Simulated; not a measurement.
## CoO: the effect of functional

CoO:

```xyz
2
Lattice="1.6233 0.9372 2.6002 -1.6233 0.9372 2.6002 0.0000 -1.8744 2.6002" Properties=species:S:1:pos:R:3 pbc="T T T"
Co    0.0000    0.0000    7.7928
O     0.0000    0.0000    5.8585
```

Measurements of this composition are mostly on another form, of space group No. 225.

The cell isn't the ideal one: volume scaled by 1.04.

Alike in all runs:

```yaml
Program: an electronic-structure code
Task: single point
Potentials_or_basis: all-electron LAPW, scalar-relativistic
Cutoff: 443 eV (chosen from the basis error)
Basis_error_allowed: 0.001 eV/atom
k_mesh: 10 × 10 × 10
Occupations: fermi-dirac, width 0.05 eV
Spin: collinear spin, ferromagnetic start
Starting_moments: "[2.0, 0.0] μB"
```

Problem. One run gave: gap on the mesh none; pressure -18.8 GPa; moment 2.82 μB. Which functional did it use?
A. LDA
B. r2SCAN
C. PBEsol

Solution. A.

| functional | gap on the mesh (eV) | pressure (GPa) | moment (μB) |
| --- | --- | --- | --- |
| LDA | none | -18.8 | 2.82 |
| PBEsol | none | -11.8 | 2.90 |
| r2SCAN | 0.33 | -1.4 | 3.00 |

Caveats: a cell with one magnetic atom can't hold antiferromagnetic order, which such compounds often take; semilocal functionals often make such compounds metallic where correlation or magnetic order opens a gap, which also shifts bond lengths (some runs).

A k mesh can miss the band edges.

A gap of «none» marks a metal or a gap under the smearing width.

Wall-clock times with 2 atoms in the input: LDA single point, 38 s on 2 threads of Arm Neoverse V2; PBEsol single point, 59 s on 2 threads of Arm Neoverse V1; r2SCAN single point, 64 s on 2 threads of Arm Neoverse V2. The times give a sense of scale, and aren't a controlled comparison. The hosts were shared, and the program was a development build.
